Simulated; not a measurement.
Independent-particle absorption of Si (C2/m, a = 13.717 Å, b = 3.817 Å, c = 6.291 Å, α = 90.00°, β = 96.73°, γ = 90.00°), no local fields or excitons, 0.1 eV broadening. The calculation used DFT LDA, scalar-relativistic, plane waves, PAW.

Plane waves to 420 eV, a k mesh through Γ of 10×10×6 on the computed 8-atom cell and Gaussian smearing (0.01 eV); no spin polarisation. The spectrum is summed on a 15×15×9 mesh.

```
Si
1.0
     6.85861   -1.90840    0.00196
     6.85861    1.90840    0.00196
    -0.73908    0.00000    6.24714
Si
8
Direct
  0.05526 0.05526 0.87329
  0.94474 0.94474 0.12671
  0.55899 0.55899 0.65324
  0.44101 0.44101 0.34676
  0.21250 0.21250 0.05713
  0.78750 0.78750 0.94287
  0.72705 0.72705 0.58568
  0.27295 0.27295 0.41432
```

```
photon energy (eV)  ε2,zz
               0.0   0.00
               0.4   0.02
               0.6   0.11
               1.0   0.10
               1.4   0.20
               1.6   0.58
               2.0   2.03
               2.4   9.41
               2.6  15.60
               3.0  25.18
               3.4  38.76
               3.8  32.87
               4.0  27.39
               4.4  19.20
               4.8  13.08
               5.0  11.00
               5.4   8.28
               5.8   6.76
               6.0   5.57
               6.4   3.91
               6.8   3.19
               7.0   2.83
               7.4   2.25
               7.8   1.85
               8.0   1.63
               8.4   1.38
               8.8   1.12
               9.2   0.93
               9.4   0.86
               9.8   0.72
              10.2   0.63
              10.4   0.59
              10.8   0.54
              11.2   0.49
              11.4   0.46
              11.8   0.42
```

The strongest peak lies near 3.4 eV. ε∞ (xx, yy, zz) = 14.9, 14.4, 15.1.

This form isn't the element's structure at ambient conditions.

Cost: 1 run of about 19 core-minutes, on Oxide Virtual Turin-like Processor (Zen 5) (shared hosts).